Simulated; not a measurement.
A 4-atom cell of Cu3N started from a crystallographic database, relaxed with r2SCAN in a PAW code. Space group Pm-3m (No. 221), cubic; a = 3.789 Å in the conventional setting, 13.60 Å³ an atom. Cu is surrounded by 2 N at 1.89 Å; N is surrounded by 6 Cu at 1.89 Å.

The axes x, y and z are those of this cell:
```
CELL_PARAMETERS angstrom
3.78937 0.00000 0.00000
0.00000 3.78937 0.00000
0.00000 0.00000 3.78937
ATOMIC_POSITIONS crystal
Cu 0.50000 0.00000 0.00000
Cu 0.00000 0.50000 0.00000
Cu 0.00000 0.00000 0.50000
N 0.00000 0.00000 0.00000
```

Unstrained: The HSE06 gap is indirect, 0.882 eV (R to M), below the direct gap of 1.612 eV at k = (1/4, -1/2, -1/2). Meshes: HSE06 4×4×4. Strains are changes of length per length. After each strain the atoms were relaxed again with r2SCAN in this cell and within any symmetry left, so distortions that break it or need a larger cell weren't tested; points keep the names that they have in the unstrained zone. No spin polarisation and no zero-point or thermal motion.

(1) Estimate what isotropic -5.84 % on every length does to the gap.

(2) Apply uniaxial +1.53 % along z, other directions held. How far does the gap move, against the unstrained cell?

(3) Apply isotropic +5.79 % on every length. How far does the gap move, against the unstrained cell?

(4) Estimate what uniaxial +5.09 % along x, other directions held does to the gap.

(5) Order the strained cells by their HSE06 gap, smallest first.
A. uniaxial +5.09 % along x, other directions held
B. isotropic +5.79 % on every length
C. isotropic -5.84 % on every length
D. uniaxial +1.53 % along z, other directions held

Results:

(1) HSE06: the gap goes from 0.882 to 0.026 eV (-0.857 eV); so small a gap is at the limit of these settings.

(2) HSE06: the gap goes from 0.882 to 0.940 eV (+0.058 eV).

(3) HSE06: the gap goes from 0.882 to 1.538 eV (+0.656 eV).

(4) HSE06: the gap goes from 0.882 to 1.063 eV (+0.181 eV).

(5) C (0.03 eV), D (0.94 eV), A (1.06 eV), B (1.54 eV).

Where an edge lies off the special points, it is a point of the mesh or the k point where a search put PBE's edge or least direct gap, reused for the other functionals, whose own edges may lie a little apart.

Coordinates of k points refer to the reciprocal vectors of the primitive cell of the runs.

The meshes of the hybrids are coarse, so their gaps aren't converged to the digits shown.

Timing: 5 timed runs behind this (HSE06 single point; inputs of 4 atoms) needed 29 to 46 s of wall time each (median 35 s), on 4 threads of Arm Neoverse V1. Launch command: `dft run input.yaml --threads 4 --pin off --max-ram 4608MiB --backend cpu --events-out ev --progress --plain --runs-dir out`. The hosts were shared, and the program was a development build.
